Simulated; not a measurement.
# BaCeO3 (R-3c): equation of state and elastic constants

The task here is to estimate one member of a computed series from the others.

Computed with an electronic-structure code (DFT PBE, scalar-relativistic, plane waves, PAW, unless a step's input says otherwise).

## The structure to begin with

The structure is trigonal, space group R-3c (No. 167). Conventional cell: a = 6.298 Å, b = 6.298 Å, c = 15.239 Å, α = 90.00°, β = 90.00°, γ = 120.00°. Around Ba (site symmetry 32) lie 3 O at 2.69 Å. Ce (site symmetry -3) is surrounded by 6 O at 2.26 Å. O (site symmetry 2) has 2 Ce at 2.26 Å and 1 Ba at 2.69 Å as nearest neighbours.

Coordinates:

```xyz
10
Lattice="3.1491 1.8181 5.0796 -3.1491 1.8181 5.0796 0.0000 -3.6362 5.0796" Properties=species:S:1:pos:R:3 pbc="T T T"
Ba    0.0000    0.0000   11.4292
Ba    0.0000    0.0000    3.8097
Ce    0.0000    0.0000    0.0000
Ce    0.0000    0.0000    7.6195
O     0.4563   -1.8181    6.3496
O    -1.8027    0.5139    6.3496
O     1.3464    1.3042    6.3496
O    -0.4563    1.8181    8.8894
O     1.8027   -0.5139    8.8894
O    -1.3464   -1.3042    8.8894
```

An earlier run at PBE left this cell at 17.450 Å³/atom and -0.02 GPa (6×6×6 mesh).

Volume factors to run: 0.980, 1.020, 0.960, 1.040, 1.070, 1.100, 0.945.

The first run:

input.yaml reads:

```yaml
crystal:
  lattice:
    - [3.1279267113, 1.8059093288, 5.0455547986]
    - [-3.1279267113, 1.8059093288, 5.0455547986]
    - [0.0, -3.6118186576, 5.0455547986]
  atoms:
    - { symbol: Ba, position: [0.75, 0.75, 0.75] }
    - { symbol: Ba, position: [0.25, 0.25, 0.25] }
    - { symbol: Ce, position: [0.0, 0.0, 0.0] }
    - { symbol: Ce, position: [0.5, 0.5, 0.5] }
    - { symbol: O, position: [0.3224448451, 0.1775551549, 0.75] }
    - { symbol: O, position: [0.1775551549, 0.75, 0.3224448451] }
    - { symbol: O, position: [0.75, 0.3224448451, 0.1775551549] }
    - { symbol: O, position: [0.6775551549, 0.8224448451, 0.25] }
    - { symbol: O, position: [0.8224448451, 0.25, 0.6775551549] }
    - { symbol: O, position: [0.25, 0.6775551549, 0.8224448451] }
basis:
  ecutwfc: 420
  ecutrho_ratio: 4
kpoints:
  mp_grid: { grid: [6, 6, 6] }
hamiltonian:
  xc: pbe
scf:
  occupations: { method: gaussian, width: 0.05 }
output:
  forces: true
  stress: true
  eigenvalues: true
relax:
  f_tol: 0.01
  max_steps: 40
  cell: { stress_tol: 0.1, fix: [volume] }
```

Started as:

```sh
> dft run input.yaml --threads 4 --pin off --max-ram 8192MiB --backend cpu --events-out ev --progress --plain --runs-dir out
```

Steps of the session up to this table: Scaling the volume by 0.980; Volume × 1.020; At 0.960 of the relaxed volume; Volume × 1.040; Scaling the volume by 1.070; At 1.100 of the relaxed volume; At 0.945 of the relaxed volume.

One table of the session follows, with a row left open; its other results are not shown here.

It belongs to the step «The fit». 

```
volume (Å³/atom)  energy (meV/atom)  pressure (GPa)  gap (eV)
          16.490              19.39            6.81      2.27
          16.752               9.96            4.76      2.25
          17.101               2.38            2.25      2.23
          17.450               0.00           -0.02      2.21
          17.799               2.31           -2.08      2.18
          18.148               8.87           -3.93      2.16
          18.671                  ?               ?         ?
          19.195              50.09           -8.45      2.00
```

Q: Estimate the row for volume (Å³/atom) = 18.671 from the others.

Worked estimate for «energy (meV/atom)». A straight line through the neighbours (18.148, 8.87) and (19.195, 50.09) gives 8.87 + (50.09 − 8.87) × (18.671 − 18.148) / (19.195 − 18.148) = 29.46; a parabola fitted to 3 rows on both sides gives 25.42.

**Answer.** energy (meV/atom): 25.78; pressure (GPa): -6.37; gap (eV): 2.12. In «energy (meV/atom)» the line misses by +3.68 and the parabola by -0.36.

To keep in mind: Warnings in the runs' records: elastic relaxation far from harmonic.

Wall-clock times with 10 atoms in the input, where recorded: PBE fixed-volume relaxation (7 runs), 20 to 23 s each; PBE single point, 27 s; PBE elastic-constant run, 12 min. They ran on 4 threads of Intel Xeon Platinum 8259CL (Skylake/Cascade Lake). The times give a sense of scale, and aren't a controlled comparison. The hosts were shared, so the times are rough. The program was a development build.
